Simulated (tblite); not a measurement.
# How the settings of tblite move a run on WS2

Simulated with tblite 0.8.0. This is a test of settings. The cell began as a measured structure and was relaxed with r2SCAN+rVV10 in plane waves (unnamed code). All runs are without spin polarisation.

Space group R3m (No. 160), trigonal; conventional cell a = 3.172 Å, c = 18.712 Å, 18.11 Å³ an atom. Around W lie 6 S at 2.41 Å; around S lie 3 W at 2.41 Å.

The base run uses GFN2-xTB on a cluster of 81 atoms.

```python
import json
from ase import Atoms
from ase.build import make_supercell
from ase.units import Bohr, GPa, Hartree
from tblite.interface import Calculator

atoms = Atoms(['W', 'S', 'S'],
              cell=[[1.58588671, 0.91561212, 6.23747611], [-1.58588671, 0.91561212, 6.23747611], [0.0, -1.83122424, 6.23747611]],
              scaled_positions=[[0.000666224, 0.000666224, 0.000666224], [0.250557955, 0.250557955, 0.250557955], [0.417475821, 0.417475821, 0.417475821]],
              pbc=True)
cluster = make_supercell(atoms, [[0, 3, -3], [3, -3, 0], [-1, -1, -1]])
calc = Calculator('GFN2-xTB', cluster.numbers, cluster.positions / Bohr, lattice=cluster.cell[:] / Bohr, periodic=cluster.pbc)
calc.set('temperature', 0.02 / Hartree)
calc.set('max-iter', 150)
res = calc.singlepoint()
levels = res.get('orbital-energies') * Hartree
nv = round(res.get('orbital-occupations').sum() / 2)
cells = len(cluster) // len(atoms)
out = {'energy_per_cell': res.get('energy') * Hartree / cells, 'homo': levels[nv - 1], 'lumo': levels[nv],
       'stress': (-res.get('virial') * Hartree / cluster.get_volume() / GPa).tolist(), 'charges': res.get('charges')[:len(atoms)].tolist(), 'electrons': 2 * nv / cells}
json.dump(out, open('results.json', 'w'))
for key, value in out.items():
    print(key, value)
```

Command: `python run.py`. It took 14 s on 1 thread of Arm Neoverse V1, on a shared host, peak memory 0.16 GiB.

It converged with a gap of 1.42 eV and a pressure of 4.85 GPa (positive in compression). xTB was fitted to molecules, so gaps, charges and pressures of solids can be far off.

Each further run moved one setting: accuracy (scale of the thresholds); method (Hamiltonian); temperature (electronic temperature in eV); max-iter (limit on cycles); cluster (size of the cluster in conventional cells). Changes are from the base run, which isn't itself converged in every setting; energies of another Hamiltonian, functional, basis or charge aren't compared, and those at a high electronic temperature are mostly its entropy term.

```
                          setting   how it ended  gap change (eV)  energy change (meV/atom)  pressure change (GPa)  time (s)
                  accuracy = 0.01      converged             0.00                       0.0                   0.00        20
               method = IPEA1-xTB      converged             1.41                         –                  -4.75       6.2
                temperature = 0.1      converged             0.00                       0.0                   0.00        14
   max-iter = 2 (poor on purpose)  not converged                –                         –                      –       7.8
cluster = 1x1x1 (poor on purpose)      converged            -0.47                    1343.7                  22.69       1.6
```

accuracy = 0.01 changes nothing that matters here. temperature = 0.1 changes nothing that matters here. With max-iter = 2 the cycle ended unconverged.

The end of the log, shortened, for max-iter = 2:

```
------------------------------------------------------------
  cycle        total energy    energy error   density error
------------------------------------------------------------
      1     -235.6006691403  -2.3659605E+02   5.0520346E-01
      2     -143.5301188565   9.2070550E+01   1.3781368E+00
------------------------------------------------------------
 total:                                   7.203 sec
tblite.exceptions.TBLiteRuntimeError: SCF not converged in 2 cycles
```

No spin-orbit coupling is included; it can move band edges with weight on the heavy atoms by tenths of an eV.
